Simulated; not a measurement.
**Sn: squeezing one contact**

How do energy and force answer when the Sn1–Sn2 bond of Sn is squeezed or stretched? Methods of the runs shown: LAPW and crystal datasets. Companion runs by PAW are cited. Its runs: the reference run (LAPW); shortest bond scaled by 1 (crystal datasets); shortest bond scaled by 0.82 (LAPW); shortest bond scaled by 0.76 (LAPW and crystal datasets); shortest bond scaled by 0.64 (LAPW); shortest bond scaled by 0.58 (LAPW and crystal datasets).

Computed with an electronic-structure code (DFT PBEsol, with the methods named in each step, unless a step's input says otherwise).

1 further run of the same task is left out (it didn't finish). Runs told in other sessions of the task aren't counted.

**Experimental background.**

Gray tin (α-Sn): measured properties of the diamond-structure phase

In gray tin each atom is bound covalently to four tetrahedral neighbours in the diamond structure (Fd-3m), and reference works give a cubic lattice constant of 6.4892 Å at room temperature [4] and a density of 5.75 g/cm³ [7]. This open structure is the stable one only below the transition to metallic white tin at 286.2 K, so gray tin at room temperature is metastable.

The two phases lie close in energy. Forming gray tin from white tin at the transition has a compiled enthalpy of −2.25 kJ/mol [2]. That figure includes the thermal and zero-point energies of both phases, whose difference is not negligible beside so small a quantity, and it should not be equated with a static energy difference.

The lattice vibrations were measured on a bulk crystal at 90 K by inelastic neutron scattering, and the frequencies are quoted here from a compilation. The optical mode at Γ lies at 6.00 ± 0.06 THz [1]. At X the modes are TA 1.25 ± 0.06, LA/LO 4.67 ± 0.06 and TO 5.51 ± 0.08 THz; at L they are TA 1.00 ± 0.04, LA 4.15 ± 0.04, LO 4.89 ± 0.08 and TO 5.74 ± 0.12 THz [1]. The compiled molar heat capacity at constant pressure is 19.09 J/(mol K) at 100 K [1] and 25.656 J/(mol K) at the transition [2]. A compiled standard entropy of 44.8 J/(mol K) [8] is slightly above the usual value, near 44.

The bonding leaves no gap between filled and empty states: the compiled band gap at 300 K is 0.0 eV [6], as expected of a zero-gap semimetal. The light electron at Γ8 has a density-of-states mass of 0.0236 ± 0.0002 m₀ at 1.3 K [10]. Interband magnetoreflection gives hole masses of 0.195 m₀ at Γ8 and 0.058 m₀ at Γ7 [10]. Infrared reflectance at room temperature gives a high-frequency dielectric constant of 24 [9].

At higher energies, reflectance shows a valence-band splitting of 0.47 eV in the E1 peak [14]. The same compilation places the X4 to X1 transition at 3.5 eV at room temperature [14], but this is an old assignment of the E2 peak, and the number is safer as a peak position than as a level separation at X.

One value comes from a strained film. For 20 nm of α-Sn grown by molecular-beam epitaxy on InSb(100), under about 0.22 % in-plane compression, conversion electron Mössbauer spectroscopy at room temperature gives a ¹¹⁹Sn isomer shift of 2.13 ± 0.01 mm/s relative to SnO₂ [5]. The α-Sn peak dominates the spectra, with a small SnO₂ peak beside it [5].

Some values filed under gray tin belong to white tin and are no test of the diamond structure. Among them are the superconducting critical temperature of 3.722 ± 0.001 K [13], the resistivity of 11.4 × 10⁻⁶ Ω cm at 20 °C [11] and the sublimation enthalpy of 301.2 ± 1.7 kJ/mol at 298.15 K [3]. A linear expansion coefficient of 21.2 × 10⁻⁶ /K at room temperature [12] probably belongs there too, since gray tin expands far less.

Sources

[1] a printed reference work, on heat capacities and phonon frequencies of group IV semiconductors
[2] a printed reference work, on thermodynamic properties of polymorphic elements and minerals
[3] a printed reference work, on standard thermochemical values of elements and compounds
[4] a printed reference work, on crystal structure and properties of common semiconductors
[5] "Structural and electronic properties of the pure and stable elemental 3D topological Dirac semimetal $\alpha$-Sn" (2019, arXiv:1912.01470)
[6] a printed reference work, on band gaps and properties of common semiconductors
[7] a printed reference work, on properties of elemental and III-V semiconductors
[8] a printed reference work, on standard thermodynamic properties of inorganic and organic substances
[9] a printed reference work, on dielectric, optical and structural data of semiconductors
[10] a printed reference work, on effective masses and transport in group IV semiconductors
[11] a printed reference work, on electrical resistivities of metals, alloys and insulators
[12] a printed reference work, on dielectric and thermal expansion data for electronic materials
[13] a printed reference work, on critical temperatures and properties of superconducting elements
[14] a printed reference work, on interband reflectance and modulation spectroscopy of semiconductors

The runs below aren't set against these values.

## (1) The structure to begin with

It takes space group Fd-3m (No. 227, cubic). Conventional cell: a = 6.467 Å, b = 6.467 Å, c = 6.467 Å, α = 90.00°, β = 90.00°, γ = 90.00°. Sn (site symmetry -43m) is surrounded by 4 Sn at 2.80 Å.

Coordinates:

```cif
data_structure
_symmetry_space_group_name_H-M 'Fd-3m:1'
_symmetry_Int_Tables_number 227
_cell_length_a 6.4667
_cell_length_b 6.4667
_cell_length_c 6.4667
_cell_angle_alpha 90.000
_cell_angle_beta 90.000
_cell_angle_gamma 90.000
_cell_volume 270.42
loop_
_atom_site_label
_atom_site_type_symbol
_atom_site_symmetry_multiplicity
_atom_site_Wyckoff_symbol
_atom_site_fract_x
_atom_site_fract_y
_atom_site_fract_z
_atom_site_occupancy
Sn1 Sn 8 b 0.00000 0.00000 0.50000 1
```

The file gives the conventional cell by its symmetry; the runs use the cell typed in the input.

Atoms are numbered in the order of the input: Sn1, Sn2.

## (2) The bond as given, LAPW

The input, input.yaml:

```yaml
crystal:
  lattice:
    - [0.0, 3.2333428, 3.2333428]
    - [3.2333428, 0.0, 3.2333428]
    - [3.2333428, 3.2333428, 0.0]
  atoms:
    - { symbol: Sn, position: [0.0, 0.0, 0.0] }
    - { symbol: Sn, position: [0.25, 0.25, 0.25] }
kpoints:
  mp_grid: { grid: [8, 8, 8] }
scf:
  occupations: { method: fermi_dirac, width: 0.05 }
hamiltonian:
  xc: pbesol
  pseudopotentials: { kind: all_electron, lapw: { basis_error: 0.001 } }
output:
  forces: true
  stress: true
  eigenvalues: true
  populations: true
```

Run with:

```sh
$ dft run input.yaml --threads 1 --pin off --max-ram 2048MiB --backend cpu --events-out ev --progress --plain --runs-dir out
```

The program printed, shortened:

```text
Sn: projections on atomic orbitals take those of the free atom 1s2 2s2 2p6 3s2 3p6 3d10 4s2 4p6 4d10 5s2 5p2, of charge +0.00 (hamiltonian.pseudopotentials.projection_atoms)
LAPW: plane waves up to 8.210 Å⁻¹, error target 1.0e-3 eV per atom; small_component_spin mean_spin; Sn in spheres of 1.400 Å, 22 of its electrons in bands, Dirac shells []
[...]
Pseudopotentials: kind: all_electron
Pseudopotential: Sn, LAPW, valence charge 22, Koelling and Harmon's equation, gaussian nucleus
Functional definition: PBEsol
[...]
Crystal: 2 atoms, lattice volume = 67.606 Å³
Basis set: ecut = 256.80634980974355 eV, 609 PW (Γ), exchange–correlation at level 2
Bands: 27, of which v1, the nominal top of the filled ones, is band 22 counted from 1 (21 counted from 0)
Symmetry: 48 space group operations
Space group: Fd-3m (ITA 227), of the structure as read, at distance tolerance 4.1e-5 Å
k-points: 29 of 512
[...]
SCF iter   1: F=—  HF=-336030.062953 eV  |F-HF|=—  |Δ(HF+E_count)|=         —  Δρ=1.85e-2  dr2=2.89e-1  ethr=6.51e-4  ⟨swp⟩=2.8  Hψ=5057  notcnv=0
[...]
the basis was enlarged: its passes take 189.0 KiB over the memory plan, 1 of 1 planned eigensolver slots
[...]
SCF iter   6: F=-336029.983498 eV  HF=-336029.983498 eV  |F-HF|=1.68e-8  |Δ(HF+E_count)|=   1.20e-6  Δρ=3.62e-6  dr2=9.14e-9  ethr=1.45e-9  ⟨swp⟩=3.0  Hψ=2298  notcnv=0
[...]
SCF converged after 6 iterations
Free energy (F): -336029.983498 eV
[...]
E sigma→0 (E₀):  -336029.982521 eV
Entropy (-TS):   -0.001954 eV (-0.977 meV/atom)
Fermi energy:    10.135697 eV
[...]
--- Forces (eV/Å), atoms counted from 1 ---
  atom   1  Sn    -0.00000000     0.00000000    -0.00000000
  atom   2  Sn    -0.00000000    -0.00000000     0.00000000
[...]
--- Stress (GPa, compression-positive) ---
        1.533012      -0.000000       0.000000
       -0.000000       1.533012       0.000000
        0.000000       0.000000       1.533012
  P = ⅓ Tr σ = 1.5330 GPa (15.330 kbar)
--- Band table (eV; the first three rows and the last of 29) ---
[...]
--- Löwdin populations: 2 sites ---
  site symbol       q [e]
     0     Sn     49.9805
     1     Sn     49.9805
  spilling = 0.000390 (of n_electrons = 100.000000)
```

It took 11 s on 1 thread of Arm Neoverse V1, shared host; peak memory 0.31 GiB.

In short: pressure 1.53 GPa; no gap.

## (3) Shortest bond scaled by 1, crystal datasets

Edit input.yaml of step 2 so:

```diff
@@ -14,3 +14,3 @@
   xc: pbesol
-  pseudopotentials: { kind: all_electron, lapw: { basis_error: 0.001 } }
+  pseudopotentials: { kind: all_electron, datasets: crystal }
 output:
@@ -19,2 +19,2 @@
   eigenvalues: true
-  populations: true
+  efg: { contact_densities: true }
```

Run with:

```sh
$ dft run input.yaml --threads 1 --pin off --max-ram 2048MiB --backend cpu --events-out ev --progress --plain --runs-dir out
```

The program printed, shortened:

```text
[...]
band count auto-derived: 19 (N_el = 28.0; filled up to band 14; 18 by the electrons, moments and atoms)
Sn: output.efg is read without spin–orbit coupling, which moves field gradients at and beside such atoms by some per cent and up to a factor of two; PAW files take it under magnetization.noncollinear and magnetization.spin_orbit
[...]
Pseudopotentials: kind: all_electron
Pseudopotential: Sn, paw, valence charge 14, recommended cutoff 240 eV (normal), Koelling and Harmon's equation, gaussian nucleus
Functional definition: PBEsol
[...]
Crystal: 2 atoms, lattice volume = 67.606 Å³
Basis set: ecut = 240 eV, 537 PW (Γ), exchange–correlation on 48×48×48 points (8 copies of the dense FFT grid, shifted against one another)
Bands: 19, of which v1, the nominal top of the filled ones, is band 14 counted from 1 (13 counted from 0)
Symmetry: 48 space group operations
[...]
  atom   1  Sn    -0.00000000    -0.00000000     0.00000000
  atom   2  Sn    -0.00000000    -0.00000000     0.00000000
[...]
--- Stress (GPa, compression-positive) ---
        1.532364      -0.000000       0.000000
       -0.000000       1.532364      -0.000000
       -0.000000       0.000000       1.532364
  P = ⅓ Tr σ = 1.5324 GPa (15.324 kbar)
--- PAW observables at the nuclei: V_zz in 10²¹ V/m², potentials from the cell's mean, atoms counted from 1 ---
  atom   1  Sn V_zz =    +0.000000   η = 0.0000   by run symmetry: forbidden
            electrostatic potential = -8168.960086 V   contact ρ = 1234485.659946 e/Å³
  atom   2  Sn V_zz =    +0.000000   η = 0.0000   by run symmetry: forbidden
            electrostatic potential = -8168.960086 V   contact ρ = 1234485.659946 e/Å³
--- Band table (eV; the first three rows and the last of 29) ---
  k-point 0: bands = ["-11.4594", "-11.4594", "-11.4594", "-11.3970", "-11.3970", "-11.0769", "-11.0769", "-11.0769", "-11.0662", "-11.0662", "-0.5173", "9.5668", "10.2714", "10.2714", "10.2714", "12.3349", "12.3349"]
[...]
```

Wall time 4.6 s (1 thread of Arm Neoverse V1, shared host); peak memory 0.33 GiB.

This run gives: pressure 1.53 GPa; no gap.

## (4) Shortest bond scaled by 0.82, LAPW

The input, input.yaml:

```yaml
crystal:
  lattice:
    - [0.0, 3.2333428, 3.2333428]
    - [3.2333428, 0.0, 3.2333428]
    - [3.2333428, 3.2333428, 0.0]
  atoms:
    - { symbol: Sn, position: [-0.0675, 0.0225, 0.0225] }
    - { symbol: Sn, position: [0.3175, 0.2275, 0.2275] }
kpoints:
  mp_grid: { grid: [8, 8, 8] }
scf:
  occupations: { method: fermi_dirac, width: 0.05 }
hamiltonian:
  xc: pbesol
  pseudopotentials: { kind: all_electron, lapw: { basis_error: 0.001 } }
output:
  forces: true
  stress: true
  eigenvalues: true
  populations: true
```

Run with:

```sh
$ dft run input.yaml --threads 1 --pin off --max-ram 2048MiB --backend cpu --events-out ev --progress --plain --runs-dir out
```

The program printed, shortened:

```text
Sn: projections on atomic orbitals take those of the free atom 1s2 2s2 2p6 3s2 3p6 3d10 4s2 4p6 4d10 5s2 5p2, of charge +0.00 (hamiltonian.pseudopotentials.projection_atoms)
LAPW: plane waves up to 10.388 Å⁻¹, error target 1.0e-3 eV per atom; small_component_spin mean_spin; Sn in spheres of 1.148 Å, 32 of its electrons in bands, Dirac shells []
[...]
Pseudopotentials: kind: all_electron
Pseudopotential: Sn, LAPW, valence charge 32, Koelling and Harmon's equation, gaussian nucleus
Functional definition: PBEsol
[...]
Crystal: 2 atoms, lattice volume = 67.606 Å³
Basis set: ecut = 411.1373039213224 eV, 1243 PW (Γ), exchange–correlation at level 2
Bands: 39, of which v1, the nominal top of the filled ones, is band 32 counted from 1 (31 counted from 0)
Symmetry: 12 space group operations
Space group: R-3m (ITA 166), of the structure as read, at distance tolerance 4.1e-5 Å
k-points: 65 of 512
[...]
SCF iter   7: F=-336028.351259 eV  HF=-336028.351259 eV  |F-HF|=6.51e-8  |Δ(HF+E_count)|=   1.18e-6  Δρ=8.12e-6  dr2=3.88e-8  ethr=1.66e-9  ⟨swp⟩=3.0  Hψ=7235  notcnv=0
[...]
SCF converged after 7 iterations
Free energy (F): -336028.351259 eV
[...]
E sigma→0 (E₀):  -336028.348708 eV
Entropy (-TS):   -0.005102 eV (-2.551 meV/atom)
Fermi energy:    10.176476 eV
[...]
--- Forces (eV/Å), atoms counted from 1 ---
  atom   1  Sn    -4.67849476     4.67849476     4.67849476
  atom   2  Sn     4.67849476    -4.67849476    -4.67849476
[...]
--- Stress (GPa, compression-positive) ---
        9.250467     -12.764512     -12.764512
      -12.764512       9.250467      12.764512
      -12.764512      12.764512       9.250467
  P = ⅓ Tr σ = 9.2505 GPa (92.505 kbar)
--- Band table (eV; the first three rows and the last of 65) ---
[...]
--- Löwdin populations: 2 sites ---
  site symbol       q [e]
     0     Sn     49.9722
     1     Sn     49.9722
  spilling = 0.000556 (of n_electrons = 100.000000)
```

Run time: 56 s. Hardware: 1 thread of Arm Neoverse V1, shared host; peak memory 0.55 GiB.

In short: pressure 9.25 GPa; no gap; largest force 8.103 eV/Å.

## (5) Shortest bond scaled by 0.76, LAPW

Edit input.yaml of step 4 so:

```diff
@@ -6,4 +6,4 @@
   atoms:
-    - { symbol: Sn, position: [-0.0675, 0.0225, 0.0225] }
-    - { symbol: Sn, position: [0.3175, 0.2275, 0.2275] }
+    - { symbol: Sn, position: [-0.09, 0.03, 0.03] }
+    - { symbol: Sn, position: [0.34, 0.22, 0.22] }
 kpoints:
```

Run with:

```sh
$ dft run input.yaml --threads 1 --pin off --max-ram 2048MiB --backend cpu --events-out ev --progress --plain --runs-dir out
```

The program printed, shortened:

```text
Sn: projections on atomic orbitals take those of the free atom 1s2 2s2 2p6 3s2 3p6 3d10 4s2 4p6 4d10 5s2 5p2, of charge +0.00 (hamiltonian.pseudopotentials.projection_atoms)
LAPW: plane waves up to 11.311 Å⁻¹, error target 1.0e-3 eV per atom; small_component_spin mean_spin; Sn in spheres of 1.064 Å, 38 of its electrons in bands, Dirac shells []
[...]
Pseudopotentials: kind: all_electron
Pseudopotential: Sn, LAPW, valence charge 38, Koelling and Harmon's equation, gaussian nucleus
Functional definition: PBEsol
[...]
Crystal: 2 atoms, lattice volume = 67.606 Å³
Basis set: ecut = 487.4661254501317 eV, 1639 PW (Γ), exchange–correlation at level 2
Bands: 46, of which v1, the nominal top of the filled ones, is band 38 counted from 1 (37 counted from 0)
Symmetry: 12 space group operations
Space group: R-3m (ITA 166), of the structure as read, at distance tolerance 4.1e-5 Å
k-points: 65 of 512
[...]
SCF iter   8: F=-336026.501162 eV  HF=-336026.501162 eV  |F-HF|=3.90e-9  |Δ(HF+E_count)|=   1.95e-7  Δρ=1.79e-6  dr2=2.24e-9  ethr=1.35e-10  ⟨swp⟩=3.0  Hψ=8594  notcnv=0
[...]
SCF converged after 8 iterations
Free energy (F): -336026.501162 eV
[...]
E sigma→0 (E₀):  -336026.499631 eV
Entropy (-TS):   -0.003062 eV (-1.531 meV/atom)
Fermi energy:    9.951103 eV
[...]
--- Forces (eV/Å), atoms counted from 1 ---
  atom   1  Sn    -8.38607453     8.38607453     8.38607453
  atom   2  Sn     8.38607453    -8.38607453    -8.38607453
[...]
--- Stress (GPa, compression-positive) ---
       18.054447     -22.352840     -22.352840
      -22.352840      18.054447      22.352840
      -22.352840      22.352840      18.054447
  P = ⅓ Tr σ = 18.0544 GPa (180.544 kbar)
--- Band table (eV; the first three rows and the last of 65) ---
[...]
--- Löwdin populations: 2 sites ---
  site symbol       q [e]
     0     Sn     49.9673
     1     Sn     49.9673
  spilling = 0.000653 (of n_electrons = 100.000000)
```

Wall time 98 s (1 thread of Arm Neoverse V1, shared host); peak memory 0.69 GiB.

Result: pressure 18.05 GPa; no gap; largest force 14.525 eV/Å.

## (6) Shortest bond scaled by 0.76, crystal datasets

Edit input.yaml of step 5 so:

```diff
@@ -14,3 +14,3 @@
   xc: pbesol
-  pseudopotentials: { kind: all_electron, lapw: { basis_error: 0.001 } }
+  pseudopotentials: { kind: all_electron, datasets: crystal }
 output:
@@ -19,2 +19,2 @@
   eigenvalues: true
-  populations: true
+  efg: { contact_densities: true }
```

Run with:

```sh
$ dft run input.yaml --threads 1 --pin off --max-ram 2048MiB --backend cpu --events-out ev --progress --plain --runs-dir out
```

The program printed, shortened:

```text
[...]
band count auto-derived: 19 (N_el = 28.0; filled up to band 14; 18 by the electrons, moments and atoms)
Sn: output.efg is read without spin–orbit coupling, which moves field gradients at and beside such atoms by some per cent and up to a factor of two; PAW files take it under magnetization.noncollinear and magnetization.spin_orbit
[...]
Pseudopotentials: kind: all_electron
Pseudopotential: Sn, paw, valence charge 22, recommended cutoff 460 eV (normal), Koelling and Harmon's equation, gaussian nucleus
Functional definition: PBEsol
[...]
Crystal: 2 atoms, lattice volume = 67.606 Å³
Basis set: ecut = 460 eV, 1459 PW (Γ), exchange–correlation on 64×64×64 points (8 copies of the dense FFT grid, shifted against one another)
Bands: 19, of which v1, the nominal top of the filled ones, is band 14 counted from 1 (13 counted from 0)
Symmetry: 12 space group operations
[...]
  atom   2  Sn     8.38644741    -8.38644741    -8.38644741
[...]
--- Stress (GPa, compression-positive) ---
       18.054203     -22.353626     -22.353626
      -22.353626      18.054203      22.353626
      -22.353626      22.353626      18.054203
  P = ⅓ Tr σ = 18.0542 GPa (180.542 kbar)
  It holds what live shells' own plane waves past their cutoff add
--- PAW observables at the nuclei: V_zz in 10²¹ V/m², potentials from the cell's mean, atoms counted from 1 ---
  atom   1  Sn V_zz =   -20.142905   η = 0.0000   by run symmetry: allowed
            electrostatic potential = -8168.547825 V   contact ρ = 1234513.158091 e/Å³
  atom   2  Sn V_zz =   -20.142905   η = -0.0000   by run symmetry: allowed
            electrostatic potential = -8168.547825 V   contact ρ = 1234513.158091 e/Å³
--- Band table (eV; the first three rows and the last of 65) ---
  k-point 0: bands = ["-13.4107", "-12.4715", "-12.4715", "-11.8309", "-11.8309", "-11.6145", "-11.6145", "-11.4069", "-11.4069", "-11.0356", "-0.9374", "8.5217", "9.4820", "10.8762", "10.8762", "11.6740", "11.6740"]
[...]
```

It took 23 s on 1 thread of Arm Neoverse V1, shared host; peak memory 0.65 GiB.

Read from it: pressure 18.05 GPa; no gap; largest force 14.526 eV/Å; Vzz Sn1 -20.14 (η = 0.00) (10²¹ V/m²).

## (7) Shortest bond scaled by 0.64, LAPW

The input, input.yaml:

```yaml
crystal:
  lattice:
    - [0.0, 3.2333428, 3.2333428]
    - [3.2333428, 0.0, 3.2333428]
    - [3.2333428, 3.2333428, 0.0]
  atoms:
    - { symbol: Sn, position: [-0.135, 0.045, 0.045] }
    - { symbol: Sn, position: [0.385, 0.205, 0.205] }
kpoints:
  mp_grid: { grid: [8, 8, 8] }
scf:
  occupations: { method: fermi_dirac, width: 0.05 }
hamiltonian:
  xc: pbesol
  pseudopotentials: { kind: all_electron, lapw: { basis_error: 0.001 } }
output:
  forces: true
  stress: true
  eigenvalues: true
  populations: true
```

Run with:

```sh
$ dft run input.yaml --threads 1 --pin off --max-ram 2048MiB --backend cpu --events-out ev --progress --plain --runs-dir out
```

The program printed, shortened:

```text
Sn: projections on atomic orbitals take those of the free atom 1s2 2s2 2p6 3s2 3p6 3d10 4s2 4p6 4d10 5s2 5p2, of charge +0.00 (hamiltonian.pseudopotentials.projection_atoms)
LAPW: plane waves up to 13.559 Å⁻¹, error target 1.0e-3 eV per atom; small_component_spin mean_spin; Sn in spheres of 0.896 Å, 40 of its electrons in bands, Dirac shells []
[...]
Pseudopotentials: kind: all_electron
Pseudopotential: Sn, LAPW, valence charge 40, Koelling and Harmon's equation, gaussian nucleus
Functional definition: PBEsol
[...]
Crystal: 2 atoms, lattice volume = 67.606 Å³
Basis set: ecut = 700.4294129353992 eV, 2741 PW (Γ), exchange–correlation at level 2
Bands: 48, of which v1, the nominal top of the filled ones, is band 40 counted from 1 (39 counted from 0)
Symmetry: 12 space group operations
Space group: R-3m (ITA 166), of the structure as read, at distance tolerance 4.1e-5 Å
k-points: 65 of 512
[...]
SCF iter   7: F=-336017.402874 eV  HF=-336017.402874 eV  |F-HF|=9.43e-9  |Δ(HF+E_count)|=   3.05e-7  Δρ=6.95e-6  dr2=3.33e-8  ethr=9.76e-10  ⟨swp⟩=3.0  Hψ=9195  notcnv=0
[...]
SCF converged after 7 iterations
Free energy (F): -336017.402874 eV
[...]
E sigma→0 (E₀):  -336017.398962 eV
Entropy (-TS):   -0.007825 eV (-3.913 meV/atom)
Fermi energy:    9.547918 eV
[...]
--- Forces (eV/Å), atoms counted from 1 ---
  atom   1  Sn   -26.30799488    26.30799488    26.30799488
  atom   2  Sn    26.30799488   -26.30799488   -26.30799488
[...]
--- Stress (GPa, compression-positive) ---
       59.324656     -63.134302     -63.134302
      -63.134302      59.324656      63.134302
      -63.134302      63.134302      59.324656
  P = ⅓ Tr σ = 59.3247 GPa (593.247 kbar)
--- Band table (eV; the first three rows and the last of 65) ---
[...]
--- Löwdin populations: 2 sites ---
  site symbol       q [e]
     0     Sn     49.9566
     1     Sn     49.9566
  spilling = 0.000868 (of n_electrons = 100.000000)
```

Run time: 2.8 min. Hardware: 1 thread of Arm Neoverse V1, shared host; peak memory 0.98 GiB.

Result: pressure 59.32 GPa; no gap; largest force 45.567 eV/Å.

[end of part 1 of 2]
